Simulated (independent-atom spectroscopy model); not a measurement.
Simulated ion backscattering from a thin film (Rutherford cross sections with L'Ecuyer screening, mean atomic weights, no energy loss or resonances); ideal resolution, and atoms about as light as the ion give no peak. Conditions: 1 MeV ⁴He ions, scattering angle 160°.

Task: Which composition gives this spectrum?

```
energy (keV)  relative intensity
         319                 1.8
         767               100.0
```

In this model the signal per atom, relative to the largest, is 0.0541 for the peak at 319, 1.00 for the peak at 767.

A. Ni₃N
B. Ni₂N
C. Ni₃N₂
D. Ni₅N₃

Result: A. Assignments: 319 N, 767 Ni. Intensity over signal per atom gives N 1.8/0.0541 ≈ 33, Ni 100.0/1.00 ≈ 100, in the ratio 1 : 3.
